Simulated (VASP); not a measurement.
# GaN (P1) in VASP: notebook, part 2 of 2

VASP 6.6.1. Earlier steps stand in the parts before.

## (3) Phonons, LDA

POSCAR reads:

```
GaN
1.0
    0.1762338800      2.1539029300      2.1171775100
    2.4553356000      0.1589258100      2.1344855800
    2.4741068700      2.1899822700      0.1401545300
Ga N
1 1
Direct
    0.9615268000      0.0024705200      0.0485925200
    0.7884732000      0.7475294800      0.7014074800
```

INCAR.step1 reads:

```
SYSTEM = GaN
PREC = Accurate
ENCUT = 600
EDIFF = 1E-8
ISMEAR = 0
SIGMA = 0.02
LREAL = .False.
LASPH = .True.
NELM = 60
ALGO = Normal
ISIF = 3
LWAVE = .False.
LCHARG = .False.
IBRION = 2
NSW = 40
EDIFFG = -0.002
```

INCAR.step2 reads:

```
SYSTEM = GaN
PREC = Accurate
ENCUT = 600
EDIFF = 1E-8
ISMEAR = 0
SIGMA = 0.02
LREAL = .False.
LASPH = .True.
NELM = 60
ALGO = Normal
ISIF = 2
LWAVE = .False.
LCHARG = .False.
IBRION = 6
NFREE = 2
POTIM = 0.015
NSW = 1
```

KPOINTS reads:

```
Automatic mesh
0
Gamma
  8 8 8
  0 0 0
```

Potentials or basis: VASP PAW LDA potentials, release 64 (Ga_d, N).

Command:

```console
cat potpaw_LDA.64/Ga_d/POTCAR potpaw_LDA.64/N/POTCAR > POTCAR
cp INCAR.step1 INCAR
mpirun -np 1 vasp_std > vasp.out
cp CONTCAR POSCAR
cp INCAR.step2 INCAR
mpirun -np 1 vasp_std > vasp.out
```

OUTCAR:

```text
SYSTEM = GaN
   PREC = Accurate
   ENCUT = 600
   EDIFF = 1E-8
   ISMEAR = 0
   LREAL = .False.
   LASPH = .True.
   NELM = 60
   ISIF = 2
   IBRION = 6
   NFREE = 2
   POTIM = 0.015
   NSW = 1

 ion  position               nearest neighbor table
   1  0.000  1.000  1.000-   2 1.93   2 1.93   2 1.93   2 1.93
   2  0.750  0.750  0.750-   1 1.93   1 1.93   1 1.93   1 1.93

  LATTYP: Found a triclinic cell.
 ALAT       =     3.1559135233
 B/A-ratio  =     1.4138694936
 C/A-ratio  =     0.9999637126
 COS(alpha) =     0.0000569805
 COS(beta)  =     0.5002122894
 COS(gamma) =     0.7069423210

  Lattice vectors:

 A1 = (   0.0035289875,  -2.2308500638,   2.2322826223)
 A2 = (   0.0096331982,   0.0024719241,   4.4620387718)
 A3 = (  -2.2325196174,  -2.2304449398,   0.0062353011)

Analysis of symmetry for initial positions (statically):
=====================================================================
 Subroutine PRICEL returns:
 Original cell was already a primitive cell.

 Routine SETGRP: Setting up the symmetry group for a
 triclinic supercell.

 Subroutine GETGRP returns: Found  1 space group operations
 (whereof  1 operations were pure point group operations)
 out of a pool of  2 trial point group operations.

The static configuration has the point symmetry C_1 .

Analysis of symmetry for dynamics (positions and initial velocities):
=====================================================================
 Subroutine PRICEL returns:
 Original cell was already a primitive cell.

 Routine SETGRP: Setting up the symmetry group for a
 triclinic supercell.

 Subroutine GETGRP returns: Found  1 space group operations
 (whereof  1 operations were pure point group operations)
 out of a pool of  2 trial point group operations.

The dynamic configuration has the point symmetry C_1 .

 Subroutine INISYM returns: Found  1 space group operations
 (whereof  1 operations are pure point group operations),
 and found     1 'primitive' translations

----------------------------------------------------------------------------------------

                                     Primitive cell

  volume of cell :      22.2224

  direct lattice vectors                    reciprocal lattice vectors
     0.006104211  2.233321988  2.229756149    -0.223426287  0.224261628  0.224470921
     2.236048605 -0.000405124  2.226047321     0.224425292 -0.224008535  0.223752381
     2.232519617  2.230444940 -0.006235301     0.223755248  0.223749448 -0.224719825

  length of vectors
     3.155879727  3.155186239  3.155799003     0.388071872  0.388087185  0.388109812

  position of ions in fractional coordinates (direct lattice)
     0.000031151  0.999989541  0.999986344
     0.749968849  0.750010459  0.750013656

[... 130 lines left out ...]

  FORCE on cell =-STRESS in cart. coord.  units (eV):
  Direction    XX          YY          ZZ          XY          YZ          ZX
  --------------------------------------------------------------------------------------
  -------------------------------------------------------------------------------------
  Total       -0.0031241     -0.0099223     -0.0014164      0.0036524      0.0012865      0.0012976
  in kB       -0.2252389     -0.7153693     -0.1021189      0.2633281      0.0927541      0.0935562
  external PRESSURE =      -0.3475757 kB  Pullay stress =       0.0000000 kB
[... 89 lines left out ...]
  FREE ENERGIE OF THE ION-ELECTRON SYSTEM (eV)
  ---------------------------------------------------
  free  energy   TOTEN  =       -13.9426836177 eV

  energy  without entropy=      -13.9426836177  energy(sigma->0) =      -13.94268362

[... ionic steps 4 to 10 ...]

--------------------------------------- Ionic step       11  -------------------------------------------

 number of electron      18.0000001 magnetization

------------------------ aborting loop because EDIFF is reached ----------------------------------------
[... 67 lines left out ...]
--------------------------------------- Ionic step       13  -------------------------------------------

 number of electron      18.0000001 magnetization

 Free energy of the ion-electron system (eV)
  ---------------------------------------------------
  ext. energy  EPLUGINS =         0.00000000
  ---------------------------------------------------
  free energy    TOTEN  =       -13.94270972 eV

  energy without entropy =      -13.94270972  energy(sigma->0) =      -13.94270972

 E-fermi :   5.4839     XC(G=0): -12.2764

 val. band max:        5.3909424767   @ k =   0.0000   0.0000   0.0000
 cond. band min:       7.3008569694   @ k =   0.0000   0.0000   0.0000
 fundamental gap:      1.9099144927
 Fermi energy:         5.4839065729

 k-point     1 :       0.0000    0.0000    0.0000
  band No.  band energies     occupation
      1     -10.7017      2.00000
      2      -8.2297      2.00000
      3      -8.2230      2.00000
      4      -8.2182      2.00000
      5      -7.8751      2.00000
      6      -7.8750      2.00000
      7       5.3303      2.00000
      8       5.3635      2.00000
      9       5.3909      2.00000
     10       7.3009      0.00000
     11      15.6344      0.00000
     12      15.6552      0.00000
     13      15.6800      0.00000
[... 354 lines left out ...]
  band No.  band energies     occupation
      1      -9.7395      2.00000
      2      -8.0845      2.00000
      3      -8.0143      2.00000
      4      -8.0046      2.00000
      5      -7.8161      2.00000
      6      -7.1394      2.00000
      7       0.5761      2.00000
      8       3.0403      2.00000
      9       3.4151      2.00000
     10      10.2131      0.00000
     11      12.7509      0.00000
     12      15.8433      0.00000
     13      17.7607      0.00000

 [... further k-points ...]

------------------------ aborting loop because EDIFF is reached ----------------------------------------

  FORCE on cell =-STRESS in cart. coord.  units (eV):
  Direction    XX          YY          ZZ          XY          YZ          ZX
  --------------------------------------------------------------------------------------
  -------------------------------------------------------------------------------------
  Total        0.0016197     -0.0048114     -0.0012154     -0.1334574      0.0018702      0.0013466
  in kB        0.1167759     -0.3468919     -0.0876280     -9.6219235      0.1348378      0.0970882
  external PRESSURE =      -0.1059147 kB  Pullay stress =       0.0000000 kB
[... 17 lines left out ...]
  FREE ENERGIE OF THE ION-ELECTRON SYSTEM (eV)
  ---------------------------------------------------
  free  energy   TOTEN  =       -13.9427097235 eV

  energy  without entropy=      -13.9427097235  energy(sigma->0) =      -13.94270972

 INTERNAL STRAIN TENSORS FROM DISPLACED ATOMS
 ============================================

 INTERNAL STRAIN TENSOR FOR ION    1 for displacements in x,y,z  (eV/Angst):
          X           Y           Z          XY          YZ          ZX
  --------------------------------------------------------------------------------
  x    -0.00197    -0.01682     0.00360    -0.04083    -9.12526    -0.01708
  y    -0.00818     0.02910     0.07116    -0.01492     0.00980    -9.13410
  z     0.01472     0.03954     0.02549    -9.13034     0.03950     0.00820

 INTERNAL STRAIN TENSOR FOR ION    2 for displacements in x,y,z  (eV/Angst):
          X           Y           Z          XY          YZ          ZX
  --------------------------------------------------------------------------------
  x    -0.00266     0.01215    -0.00803     0.04139     9.13959     0.01699
  y     0.03986     0.00166    -0.04073     0.01545    -0.00328     9.14619
  z     0.01698    -0.00673     0.00642     9.14243    -0.03914    -0.00159

 Eigenvectors and eigenvalues of the dynamical matrix
 ----------------------------------------------------

   1 f  =   16.591168 THz   104.245382 2PiTHz  553.421789 cm-1    68.615526 meV
             X         Y         Z           dx          dy          dz
      4.468515  2.230079  2.219858     0.086075    0.349884    0.193535
      3.356058  3.347482  3.337130    -0.192055   -0.780638   -0.431783
[... 21 lines left out ...]
   6 f/i=    0.001249 THz     0.007846 2PiTHz    0.041652 cm-1     0.005164 meV
             X         Y         Z           dx          dy          dz
      4.468515  2.230079  2.219858     0.131448    0.703397    0.566277
      3.356058  3.347482  3.337130     0.058922    0.315271    0.253804

 ELASTIC MODULI CONTR FROM IONIC RELAXATION (kBar)
 Direction    XX          YY          ZZ          XY          YZ          ZX
 --------------------------------------------------------------------------------
 XX          -0.0032      0.0020      0.0074     -0.0579      0.0188     -1.2054
 YY           0.0020     -0.0051     -0.0050      1.1590     -0.7322      0.6863
 ZZ           0.0074     -0.0050     -0.0179      0.4835      0.2872      2.8078
 XY          -0.0579      1.1590      0.4835   -458.6495     -0.1114     -0.2805
 YZ           0.0188     -0.7322      0.2872     -0.1114   -458.1951     -0.4250
 ZX          -1.2054      0.6863      2.8078     -0.2805     -0.4250   -458.7556
 --------------------------------------------------------------------------------
```

OUTCAR.step1:

```text
SYSTEM = GaN
   PREC = Accurate
   ENCUT = 600
   EDIFF = 1E-8
   ISMEAR = 0
   LREAL = .False.
   LASPH = .True.
   NELM = 60
[... 790 lines left out ...]
  -------------------------------------------------------------------------------------
  Total        0.0013558     -0.0031604      0.0036013      0.0020874      0.0035234      0.0002146
  in kB        0.0977477     -0.2278593      0.2596409      0.1504960      0.2540259      0.0154690
  external PRESSURE =       0.0431764 kB  Pullay stress =       0.0000000 kB
[... 17 lines left out ...]
  FREE ENERGIE OF THE ION-ELECTRON SYSTEM (eV)
  ---------------------------------------------------
  free  energy   TOTEN  =       -13.9429557529 eV

  energy  without entropy=      -13.9429557529  energy(sigma->0) =      -13.94295575

 reached required accuracy - stopping structural energy minimisation
```

OSZICAR.step1:

```text
N       E                     dE             d eps       ncg     rms          rms(c)
DAV:   1     0.959213908089E+02    0.95921E+02   -0.10515E+04  7282   0.286E+03
DAV:   2    -0.777137101130E+01   -0.10369E+03   -0.97116E+02  7516   0.393E+02
DAV:   3    -0.150707983417E+02   -0.72994E+01   -0.72553E+01  7620   0.928E+01
[... 212 lines left out ...]
       N       E                     dE             d eps       ncg     rms          rms(c)
DAV:   1    -0.139429559036E+02   -0.17823E-06   -0.11659E-05  7469   0.451E-02    0.261E-03
DAV:   2    -0.139429558028E+02    0.10078E-06   -0.43739E-07  9519   0.143E-02    0.141E-03
DAV:   3    -0.139429557549E+02    0.47944E-07   -0.50945E-08  8015   0.738E-03    0.286E-04
DAV:   4    -0.139429557529E+02    0.19263E-08   -0.11720E-08  3851   0.170E-03
  22 F= -.13942956E+02 E0= -.13942956E+02  d E =-.337218E-05
```

Run time: 28 min. Hardware: 1 thread of Intel Xeon Platinum 8259CL at 2.50GHz (Skylake/Cascade Lake), shared host; peak memory 0.3 GiB.

What came out:

| Property | Result |
| --- | --- |
| Relaxed volume | 11.11 Å³/atom |
| Relaxed cell | a = 3.156 Å, b = 3.155 Å, c = 3.156 Å, α = 60.01°, β = 59.99°, γ = 60.02° |
| Space group after relaxing (to 0.05 Å) | F-43m (No. 216) |
| Highest phonon frequency at Γ, LO-TO splitting left out | 553 cm⁻¹ |

Step by step:
```
step  energy change (eV)  largest force (eV/Å)  pressure (GPa)  volume (Å³)
   1              0.0000                7.9997           42.28        20.37
   2             -0.3313                2.2498           -2.62        28.55
   3             -0.4443                1.6053           -3.08        27.67
   4             -0.5270                1.1094           -3.53        26.97
   5             -0.9243                1.6578           -2.95        23.62
   6             -1.0428                2.4705            5.15        21.98
   7             -1.1592                1.6207           -5.68        23.49
   8             -1.2854                0.5050           -5.10        22.79
   9             -1.3865                0.6181            1.29        22.09
  10             -1.3871                0.6568            2.01        22.03
  11             -1.4147                0.1872            0.26        22.20
  12             -1.4149                0.1554            0.35        22.19
  13             -1.4179                0.0810           -0.41        22.27
  14             -1.4179                0.0744           -0.37        22.26
  15             -1.4187                0.0317            0.05        22.22
  16             -1.4187                0.0360            0.13        22.21
  17             -1.4189                0.0151            0.05        22.22
  18             -1.4189                0.0176            0.05        22.22
  19             -1.4189                0.0083           -0.05        22.23
  20             -1.4189                0.0071           -0.03        22.23
  21             -1.4189                0.0021            0.02        22.22
  22             -1.4189                0.0016            0.00        22.22
```

Final structure:
```
Ga N
1.0
     0.00610    2.23332    2.22976
     2.23605   -0.00041    2.22605
     2.23252    2.23044   -0.00624
Ga N
1 1
Direct
  0.00003 0.99999 0.99999
  0.74997 0.75001 0.75001
```

Phonon frequencies in cm⁻¹ (negative: imaginary):
```csv
q point,frequencies
"(0.000, 0.000, 0.000)",0 0 0 553 553 553
```
